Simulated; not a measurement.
**Swapping elements in the structure of Ag**

Computed with DFT PBEsol, scalar-relativistic, plane waves, PAW. Run with 420 eV cutoff, 18×18×6 k-mesh, Gaussian smearing of 0.10 eV, no spin polarisation.

The relaxed crystal:

Space group P6_3/mmc (No. 194). a = 2.867 Å, b = 2.867 Å, c = 9.365 Å, α = 90.00°, β = 90.00°, γ = 120.00°
```
atom site symmetry x y z
  Ag    2a      -3m.  0.0000  0.0000  0.0000
  Ag    2c      -6m2  0.3333  0.6667  0.2500
```

Each substitution replaces an element on all its sites; cell and atoms are then relaxed within the symmetry of the start. The crystals needn't be the stable forms of their compositions. Mesh and smearing follow each crystal's size and gap, and all runs are without spin polarisation.

Energies of formation count from the elements' standard states in the same functional (gases as molecules, bromine and mercury as crystals, carbon as graphite, phosphorus as black phosphorus), at zero temperature and without zero-point motion.

Spin-orbit coupling is left out, which matters for the bands and energies of heavy elements.

Rank these by volume per atom, smallest first.
A. Cu (Ag→Cu)
B. Tl (Ag→Tl)
C. Ag (the start)
D. Cd (Ag→Cd)
E. Au (Ag→Au)

A (11.32 Å³), C (16.67 Å³), E (17.02 Å³), D (21.13 Å³), B (28.36 Å³).

Rank them by formation energy in this structure, most negative first. Some lie within 10 meV/atom of each other, which is a tie at this accuracy.
A. Ag (the start)
B. Tl (Ag→Tl)
C. Cd (Ag→Cd)
D. Cu (Ag→Cu)
E. Au (Ag→Au)

C (0.003 eV/atom), D (0.005 eV/atom), A (0.005 eV/atom), E (0.005 eV/atom), B (0.017 eV/atom).

Run times: 10 of the runs behind this took 0.79 s to 1.8 min of wall time each (median 18 s), on 1 to 4 threads of AMD EPYC 7R43 (Zen 3) or Arm Neoverse V1 (where recorded). Launch command of the longest: `dft run input.yaml --threads 1 --pin off --max-ram 2560MiB --backend cpu --events-out ev --progress --plain --runs-dir out`. Some hosts were shared, and the program was a development build.
